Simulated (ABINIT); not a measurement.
# YN (Fm-3m) in ABINIT: further runs

Runs on YN. Level: PBE. Tasks: equation of state.

Program: ABINIT 10.8.3 (patched build). These are calculated values, not measurements. Logs are shortened: lines on timing, memory, paths and dates and some standing lists are left out, and cuts for length are marked. The log counts tension as positive stress, the text compression.

## Step 1: The crystal as given

It takes space group Fm-3m (No. 225, cubic). Conventional cell: a = 4.877 Å, b = 4.877 Å, c = 4.877 Å, α = 90.00°, β = 90.00°, γ = 90.00°. Around Y (site symmetry m-3m) lie 6 N at 2.44 Å. N (site symmetry m-3m) has 6 Y at 2.44 Å as nearest neighbours.

## Step 2: Equation of state, PBE

Contents of run.abi:

```
# Datasets: one volume each
ndtset 7
getwfk -1
scalecart1 3*0.9795861087
scalecart2 3*0.9864848297
scalecart3 3*0.9932883884
scalecart4 3*1.0000000000
scalecart5 3*1.0066227096
scalecart6 3*1.0131594038
scalecart7 3*1.0196128224

# Pseudopotentials
pp_dirpath "./"
pseudos "Y.upf, N.upf"

# Structure
acell 3.4485597718 3.4485597718 3.4485597718 Angstrom
rprim
     0.0000000000     0.7071067812     0.7071067812
     0.7071067812     0.0000000000     0.7071067812
     0.7071067812     0.7071067812     0.0000000000
ntypat 2
znucl 39 7
natom 2
typat 1 2
xred
     0.0000000000     0.0000000000     0.0000000000
     0.5000000000     0.5000000000     0.5000000000

# Plane-wave basis
ecut 42.0

# k points
kptopt 1
ngkpt 9 9 9
nshiftk 1
shiftk 0.0 0.0 0.0

# Exchange and correlation
ixc 11

# Bands and occupations
nband 12
occopt 3
tsmear 0.00183747

# SCF cycle
nstep 100
tolvrs 1.0e-10

# Output
iomode 3
prtwf 1
prtden 0
prteig 0
prtebands 0
enunit 1
```

Potentials or basis: PseudoDojo NC SR PBE v0.5 stringent.

Run with:

```console
$ abinit run.abi > log 2>&1
```

run.abo:

```text
.Version 10.8.3 of ABINIT
 DATASET    1 : space group Fm -3 m (#225); Bravais cF (face-center cubic)
================================================================================
 Values of the parameters that define the memory need for DATASET  1.
     intxc =       0    ionmov =       0      iscf =       7    lmnmax =       6
     lnmax =       6     mgfft =      40  mpssoang =       3    mqgrid =    3001
     natom =       2  nloc_mem =       1    nspden =       1   nspinor =       1
    nsppol =       1      nsym =      48    n1xccc =    2501    ntypat =       2
    occopt =       3   xclevel =       2
       mpw =        2409          nfft =       64000          nkpt =          35
================================================================================
================================================================================
[... 61 lines left out ...]
 DATASET    7 : space group Fm -3 m (#225); Bravais cF (face-center cubic)
================================================================================
 Values of the parameters that define the memory need for DATASET  7.
     intxc =       0    ionmov =       0      iscf =       7    lmnmax =       6
     lnmax =       6     mgfft =      40  mpssoang =       3    mqgrid =    3001
     natom =       2  nloc_mem =       1    nspden =       1   nspinor =       1
    nsppol =       1      nsym =      48    n1xccc =    2501    ntypat =       2
    occopt =       3   xclevel =       2
       mpw =        2718          nfft =       64000          nkpt =          35
================================================================================
================================================================================

--------------------------------------------------------------------------------
------------- Echo of variables that govern the present computation ------------
--------------------------------------------------------------------------------
 -outvars: echo values of preprocessed input variables --------
            acell      6.5168334975E+00  6.5168334975E+00  6.5168334975E+00 Bohr
              amu      8.89058500E+01  1.40067400E+01
             ecut      4.20000000E+01 Hartree
           enunit           1
           getwfk          -1
              ixc          11
           jdtset        1    2    3    4    5    6    7
         kptrlatt        9    0    0      0    9    0      0    0    9
          kptrlen1     5.74541961E+01
          kptrlen2     5.78588164E+01
          kptrlen3     5.82578554E+01
          kptrlen4     5.86515015E+01
          kptrlen5     5.90399333E+01
          kptrlen6     5.94233203E+01
          kptrlen7     5.98018230E+01
            natom           2
            nband          12
           ndtset           7
            ngfft          40      40      40
             nkpt          35
            nstep         100
             nsym          48
           ntypat           2
           occopt           3
           prtden           0
        prtebands           0
           prteig           0
            rprim1     0.0000000000E+00  6.9267198023E-01  6.9267198023E-01
                       6.9267198023E-01  0.0000000000E+00  6.9267198023E-01
                       6.9267198023E-01  6.9267198023E-01  0.0000000000E+00
            rprim2     0.0000000000E+00  6.9755011263E-01  6.9755011263E-01
                       6.9755011263E-01  0.0000000000E+00  6.9755011263E-01
                       6.9755011263E-01  6.9755011263E-01  0.0000000000E+00
            rprim3     0.0000000000E+00  7.0236095512E-01  7.0236095512E-01
                       7.0236095512E-01  0.0000000000E+00  7.0236095512E-01
                       7.0236095512E-01  7.0236095512E-01  0.0000000000E+00
            rprim4     0.0000000000E+00  7.0710678120E-01  7.0710678120E-01
                       7.0710678120E-01  0.0000000000E+00  7.0710678120E-01
                       7.0710678120E-01  7.0710678120E-01  0.0000000000E+00
            rprim5     0.0000000000E+00  7.1178974407E-01  7.1178974407E-01
                       7.1178974407E-01  0.0000000000E+00  7.1178974407E-01
                       7.1178974407E-01  7.1178974407E-01  0.0000000000E+00
            rprim6     0.0000000000E+00  7.1641188486E-01  7.1641188486E-01
                       7.1641188486E-01  0.0000000000E+00  7.1641188486E-01
                       7.1641188486E-01  7.1641188486E-01  0.0000000000E+00
            rprim7     0.0000000000E+00  7.2097514092E-01  7.2097514092E-01
                       7.2097514092E-01  0.0000000000E+00  7.2097514092E-01
                       7.2097514092E-01  7.2097514092E-01  0.0000000000E+00
          spgroup         225
           tolvrs      1.00000000E-10
           tsmear      1.83747000E-03 Hartree
            typat      1  2
           xangst1     0.0000000000E+00  0.0000000000E+00  0.0000000000E+00
                       2.3887207261E+00  2.3887207261E+00  2.3887207261E+00
           xangst2     0.0000000000E+00  0.0000000000E+00  0.0000000000E+00
                       2.4055432572E+00  2.4055432572E+00  2.4055432572E+00
           xangst3     0.0000000000E+00  0.0000000000E+00  0.0000000000E+00
                       2.4221337351E+00  2.4221337351E+00  2.4221337351E+00
           xangst4     0.0000000000E+00  0.0000000000E+00  0.0000000000E+00
                       2.4385000000E+00  2.4385000000E+00  2.4385000000E+00
           xangst5     0.0000000000E+00  0.0000000000E+00  0.0000000000E+00
                       2.4546494774E+00  2.4546494774E+00  2.4546494774E+00
           xangst6     0.0000000000E+00  0.0000000000E+00  0.0000000000E+00
                       2.4705892062E+00  2.4705892062E+00  2.4705892062E+00
           xangst7     0.0000000000E+00  0.0000000000E+00  0.0000000000E+00
                       2.4863258674E+00  2.4863258674E+00  2.4863258674E+00
            xcart1     0.0000000000E+00  0.0000000000E+00  0.0000000000E+00
                       4.5140279636E+00  4.5140279636E+00  4.5140279636E+00
            xcart2     0.0000000000E+00  0.0000000000E+00  0.0000000000E+00
                       4.5458179402E+00  4.5458179402E+00  4.5458179402E+00
            xcart3     0.0000000000E+00  0.0000000000E+00  0.0000000000E+00
                       4.5771693997E+00  4.5771693997E+00  4.5771693997E+00
            xcart4     0.0000000000E+00  0.0000000000E+00  0.0000000000E+00
                       4.6080971581E+00  4.6080971581E+00  4.6080971581E+00
            xcart5     0.0000000000E+00  0.0000000000E+00  0.0000000000E+00
                       4.6386152473E+00  4.6386152473E+00  4.6386152473E+00
            xcart6     0.0000000000E+00  0.0000000000E+00  0.0000000000E+00
                       4.6687369693E+00  4.6687369693E+00  4.6687369693E+00
            xcart7     0.0000000000E+00  0.0000000000E+00  0.0000000000E+00
                       4.6984749492E+00  4.6984749492E+00  4.6984749492E+00
             xred      0.0000000000E+00  0.0000000000E+00  0.0000000000E+00
                       5.0000000000E-01  5.0000000000E-01  5.0000000000E-01
            znucl       39.00000    7.00000

================================================================================

 chkinp: Checking input parameters for consistency, jdtset=   1.

 chkinp: Checking input parameters for consistency, jdtset=   2.

 chkinp: Checking input parameters for consistency, jdtset=   3.

 chkinp: Checking input parameters for consistency, jdtset=   4.
[... 22 lines left out ...]
 Real(R)+Recip(G) space primitive vectors, cartesian coordinates (Bohr,Bohr^-1):
 R(1)=  0.0000000  4.5140280  4.5140280  G(1)= -0.1107658  0.1107658  0.1107658
 R(2)=  4.5140280  0.0000000  4.5140280  G(2)=  0.1107658 -0.1107658  0.1107658
 R(3)=  4.5140280  4.5140280  0.0000000  G(3)=  0.1107658  0.1107658 -0.1107658
 Unit cell volume ucvol=  1.8395972E+02 bohr^3
 Angles (23,13,12)=  6.00000000E+01  6.00000000E+01  6.00000000E+01 degrees

 getcut: wavevector=  0.0000  0.0000  0.0000  ngfft=  40  40  40
         ecut(hartree)=     42.000   => boxcut(ratio)=   2.14779

--- Pseudopotential description ------------------------------------------------
- pspini: atom type   1  psp file is ./Y.upf
12 -101130 2 -1 1766                          pspcod,pspxc,lmax,lloc,mmax
     nproj     2     2     2

- pspini: atom type   2  psp file is ./N.upf
12 -101130 1 -1 1058                          pspcod,pspxc,lmax,lloc,mmax
     nproj     2     2     0

   3.79442953E+02                                ecore*ucvol(ha*bohr**3)
--------------------------------------------------------------------------------

================================================================================

--- !BeginCycle
iteration_state: {dtset: 1, }
solver: {iscf: 7, nstep: 100, nline: 4, wfoptalg: 0, }
tolerances: {tolvrs: 1.00E-10, }
...

     iter   Etot(hartree)      deltaE(h)  residm     vres2
 ETOT  1  -51.058370538879    -5.106E+01 6.527E-02 1.371E+03
 ETOT  2  -50.735840753756     3.225E-01 1.094E-01 3.265E+03
 ETOT  3  -51.291014554056    -5.552E-01 8.513E-03 1.975E+01
 ETOT  4  -51.294913425167    -3.899E-03 5.224E-02 2.042E+00
 ETOT  5  -51.294273861192     6.396E-04 1.164E-03 4.693E+00
 ETOT  6  -51.294988967147    -7.151E-04 1.699E-03 6.987E-01
 ETOT  7  -51.295114694274    -1.257E-04 1.076E-03 1.241E-02
 ETOT  8  -51.295116921119    -2.227E-06 8.374E-04 1.566E-04
 ETOT  9  -51.295116952143    -3.102E-08 4.736E-04 6.000E-07
 ETOT 10  -51.295116952229    -8.634E-11 2.643E-04 5.646E-08
 ETOT 11  -51.295116952240    -1.076E-11 2.580E-04 1.723E-11
[... 992 lines left out ...]
 Cartesian components of stress tensor (hartree/bohr^3)
  sigma(1 1)=  2.01810889E-04  sigma(3 2)=  0.00000000E+00
  sigma(2 2)=  2.01810889E-04  sigma(3 1)=  0.00000000E+00
  sigma(3 3)=  2.01810889E-04  sigma(2 1)=  0.00000000E+00

-Cartesian components of stress tensor (GPa)         [Pressure= -5.9375E+00 GPa]
- sigma(1 1)=  5.93748135E+00  sigma(3 2)=  0.00000000E+00
- sigma(2 2)=  5.93748135E+00  sigma(3 1)=  0.00000000E+00
- sigma(3 3)=  5.93748135E+00  sigma(2 1)=  0.00000000E+00

== END DATASET(S) ==============================================================
================================================================================

 -outvars: echo values of variables after computation  --------
            acell      6.5168334975E+00  6.5168334975E+00  6.5168334975E+00 Bohr
           etotal1    -5.1295116952E+01
           etotal2    -5.1296808083E+01
           etotal3    -5.1297938787E+01
           etotal4    -5.1298563830E+01
           etotal5    -5.1298732474E+01
           etotal6    -5.1298489200E+01
           etotal7    -5.1297874055E+01
            fcart1    -0.0000000000E+00 -0.0000000000E+00 -0.0000000000E+00
                      -0.0000000000E+00 -0.0000000000E+00 -0.0000000000E+00
            fcart2    -0.0000000000E+00 -0.0000000000E+00 -0.0000000000E+00
                      -0.0000000000E+00 -0.0000000000E+00 -0.0000000000E+00
            fcart3    -0.0000000000E+00 -0.0000000000E+00 -0.0000000000E+00
                      -0.0000000000E+00 -0.0000000000E+00 -0.0000000000E+00
            fcart4    -0.0000000000E+00 -0.0000000000E+00 -0.0000000000E+00
                      -0.0000000000E+00 -0.0000000000E+00 -0.0000000000E+00
            fcart5    -0.0000000000E+00 -0.0000000000E+00 -0.0000000000E+00
                      -0.0000000000E+00 -0.0000000000E+00 -0.0000000000E+00
            fcart6    -0.0000000000E+00 -0.0000000000E+00 -0.0000000000E+00
                      -0.0000000000E+00 -0.0000000000E+00 -0.0000000000E+00
            fcart7    -0.0000000000E+00 -0.0000000000E+00 -0.0000000000E+00
                      -0.0000000000E+00 -0.0000000000E+00 -0.0000000000E+00
            rprim1     0.0000000000E+00  6.9267198023E-01  6.9267198023E-01
[... 30 lines left out ...]
           strten6     1.1160435890E-04  1.1160435890E-04  1.1160435890E-04
                       0.0000000000E+00  0.0000000000E+00  0.0000000000E+00
           strten7     2.0181088922E-04  2.0181088922E-04  2.0181088922E-04
                       0.0000000000E+00  0.0000000000E+00  0.0000000000E+00
           xangst1     0.0000000000E+00  0.0000000000E+00  0.0000000000E+00
                       2.3887207261E+00  2.3887207261E+00  2.3887207261E+00
           xangst2     0.0000000000E+00  0.0000000000E+00  0.0000000000E+00
                       2.4055432572E+00  2.4055432572E+00  2.4055432572E+00
           xangst3     0.0000000000E+00  0.0000000000E+00  0.0000000000E+00
                       2.4221337351E+00  2.4221337351E+00  2.4221337351E+00
           xangst4     0.0000000000E+00  0.0000000000E+00  0.0000000000E+00
                       2.4385000000E+00  2.4385000000E+00  2.4385000000E+00
           xangst5     0.0000000000E+00  0.0000000000E+00  0.0000000000E+00
                       2.4546494774E+00  2.4546494774E+00  2.4546494774E+00
           xangst6     0.0000000000E+00  0.0000000000E+00  0.0000000000E+00
                       2.4705892062E+00  2.4705892062E+00  2.4705892062E+00
           xangst7     0.0000000000E+00  0.0000000000E+00  0.0000000000E+00
                       2.4863258674E+00  2.4863258674E+00  2.4863258674E+00
             xred      0.0000000000E+00  0.0000000000E+00  0.0000000000E+00
                       5.0000000000E-01  5.0000000000E-01  5.0000000000E-01
 Calculation completed.
```

Run time: 3.1 min. Hardware: 1 thread of Arm Neoverse V2, shared host; peak memory 0.12 GiB.

What came out:

```yaml
Equilibrium_volume: 14.76 Å³/atom
Bulk_modulus: 159 GPa
Pressure_derivative_of_the_bulk_modulus: 4.2
```

Energy against volume, from the lowest point:
| volume (Å³/atom) | energy (meV/atom) |
| --- | --- |
| 13.630 | 49.19 |
| 13.920 | 26.18 |
| 14.210 | 10.80 |
| 14.500 | 2.29 |
| 14.790 | 0.00 |
| 15.080 | 3.31 |
| 15.370 | 11.68 |

Caveat: pressures at fixed basis lie under the slope of the energies.

(Continued in part 2 of 2.)
